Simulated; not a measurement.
# Calculated gradients around a point defect for ZrO2 with arsenic replacing O

Defect: arsenic replacing O, cell charge -1, 24 atoms; a supercell of ZrO2 (baddeleyite type, P2_1/c) built from a COD entry (perhaps calculated rather than measured), with the ions relaxed around the defect (PBE).

```xyz
24
Lattice="-0.8478 5.2023 5.2552 4.3009 0.0000 5.2552 5.1487 5.2023 0.0000" Properties=species:S:1:pos:R:3 pbc="T T T"
Zr    0.6111    5.2982    6.3413
Zr    5.3802    5.2892    6.4326
Zr    3.4933    2.8471    1.5467
Zr    7.4734    7.9286    6.8342
Zr    3.0233    5.0066    4.1964
Zr    8.2954    4.9866    4.1951
Zr    0.7858    2.3262    3.7498
Zr    5.0721    7.5848    9.0876
O     1.9744    4.0059    2.6549
O     6.1256    9.1783    7.9168
O     2.0817    6.5929    5.3011
O     7.0237    6.4648    5.3908
O     2.4617    1.2414    2.7877
O     6.6546    6.4286    8.0032
O     1.4166    3.7432    5.1524
O     6.7523    3.9115    5.2105
As    0.3943    2.3527    1.0727
O     4.4782    7.0960    6.9594
O     4.7203    4.4594    0.9200
O     3.3687    4.7106    6.3164
O     4.1891    3.3917    3.5231
O     8.4003    8.4201    8.8201
O     4.8426    5.8701    4.3510
O     4.2036    5.7208    9.3600
```

Sites (sets of like atoms) are named by element and the number of their first atom in this list.

The defect sits at fractional position (0.2731, 0.9310, 0.1792).

Method: Kohn–Sham DFT, PBE, plane waves and PAW, scalar-relativistic, 420 eV cutoff, Γ-centred 3×3×3 k-points, Fermi–Dirac smearing 0.01 eV, cell charge -1.

V_zz is the principal component of the electric field gradient with the largest magnitude, η = (V_xx − V_yy)/V_zz and C_Q = eQV_zz/h.

Moments used: Q(75As) = 311.0 mb; Q(91Zr) = -176.0 mb; Q(17O) = -25.58 mb.

The last gradient column comes from a run on the pure host: its own cell of 12 atoms at the same lattice, PBE, 5×5×5 k-points, ions relaxed with PBE. Small differences can come from the two k-meshes. Its pressure is 5 GPa.

(1) List the sites by distance from the defect with their parameters.

## Answers

(1) The run is not spin-polarised.

```csv
site,atoms alike,distance (Å),to the next image (Å),V_zz (10²¹ V/m²),η,C_Q (MHz),V_zz (η) in the pure host
As,1,0.00,6.79,8.21,0.49,61.8,O 1.02 (0.80)
Zr4,1,2.45,5.59,-7.08,0.85,30.1,5.39 (0.13)
Zr1,1,2.50,5.04,-9.36,0.39,39.8,5.39 (0.13)
O20,1,2.71,4.76,-4.15,0.79,2.57,1.02 (0.80)
Zr7,1,2.71,4.68,-5.64,0.86,24.0,5.39 (0.13)
Zr8,1,2.78,5.51,7.90,0.95,-33.6,5.39 (0.13)
O9,1,2.78,4.86,-2.26,0.67,1.40,1.09 (0.74)
O16,1,2.81,4.91,-1.95,0.74,1.20,1.09 (0.74)
O11,1,2.90,5.09,-1.98,0.88,1.23,1.09 (0.74)
O24,1,2.90,4.56,-1.95,0.68,1.21,1.02 (0.80)
O13,1,2.91,4.33,1.21,0.25,-0.746,1.09 (0.74)
O22,1,3.01,5.18,-2.32,0.93,1.44,1.02 (0.80)
Zr5,1,3.79,4.75,-9.93,0.66,42.2,5.39 (0.13)
O18,1,4.69,4.79,2.35,0.82,-1.45,1.02 (0.80)
```

The nearest sites are listed, then the nearest (where missing) and the farthest of each element: 14 of 24 sites, with |V_zz| up to 9.38 on the others.

Against the pure host, among the host's own atoms, the gradient tensor moves most on Zr4 at 2.45 Å, by 11.04 along its most changed direction (V_zz from 5.39 to -7.08); on O18, the farthest listed (4.69 Å), it moves by 1.44. On Zr1, O20, Zr7, O9, O16, O11, O24, O22 and Zr5 the largest value lies along another axis than in the host, so the two V_zz can't be compared directly.

The impurity has 6 Zr at 2.45–3.17 Å. It stands 1.0 Å off the host's site.

The defect repeats with the cell of 24 atoms, so it feels its images. O18 lies about as near to a second image as to the first, so V_zz and η there (zeros too) aren't those beside a lone defect. A uniform background compensates the cell's charge. Without spin–orbit coupling (the program notes it for Zr) the gradients can shift by some per cent, and by up to a factor of two, as the program warns. The cell keeps the host's lattice, and with the defect in it the PBE pressure is 7 GPa (in a charged cell this depends on the convention for the mean potential). Where η is near 1 the sign of V_zz means little.

The relaxation (10 steps) took 16 min of wall time (16 min of CPU time) and 0.85 GiB at its peak, on 1 thread of Arm Neoverse V1 (aarch64; 8 cores open to the job, memory cap 3.0 GiB, no GPU), a shared host with a load of 0.7 a core.
